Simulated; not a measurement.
# TaRu under changes of volume

One of the cells (15.794 Å³/atom); the others are scaled copies at fixed shape and fractional positions:

```xyz
2
Lattice="3.0530 0.0000 0.0000 0.0000 3.0530 0.0000 0.0000 0.0000 3.3890" Properties=species:S:1:pos:R:3 pbc="T T T"
Ta    1.5265    1.5265    1.6945
Ru    0.0000    0.0000    0.0000
```

| Item | Value |
| --- | --- |
| Program | unnamed code |
| Functional | LDA |
| Potentials or basis | all-electron LAPW, scalar-relativistic |
| Cutoff | 274 eV (chosen from the basis error) |
| Basis error allowed | 0.001 eV/atom |
| k mesh | 9 × 9 × 8 |
| Occupations | fermi-dirac, width 0.05 eV |
| Spin | no spin polarisation |

| volume (Å³/atom) | energy over the lowest point (meV/atom) | pressure (GPa) |
| --- | --- | --- |
| 14.846 | 6.99 | 6.8 |
| 15.162 | 0.00 | 0.4 |
| 15.478 | 4.87 | -5.3 |
| 15.794 | 20.38 | -10.4 |
| 16.110 | 45.42 | -14.9 |
| 16.426 | 78.99 | -19.0 |
| 16.742 | ? | ? |

Question: What does the run at 16.742 Å³/atom give?

Answer: Energy over the lowest point 120.17 meV/atom; pressure -22.7 GPa.

Worked out: A Birch-Murnaghan fit of order 3 (a polynomial in V^(-2/3)) to the other rows has its minimum at 15.18 Å³/atom with B0 = V·E''(V) = 287 GPa and B' = 4.3 at fixed shape and positions, which overstates the stiffness. It gives 120.22 meV/atom at 16.742 Å³/atom, against the run's 120.17, and -dE/dV = -22.7 GPa, against -22.7.

Energies are extrapolated to zero smearing.

The runs don't all hold the same shells in valence.

Run times: 7 timed runs behind this (LDA single point; inputs of 2 atoms) took 30 to 38 s of wall time each (median 36 s), on one thread of AMD EPYC 7R43 (Zen 3). Launch command: `dft run input.yaml --threads 1 --pin off --max-ram 3072MiB --backend cpu --events-out ev --progress --plain --runs-dir out`. The hosts were shared with other jobs. The program was a development build.
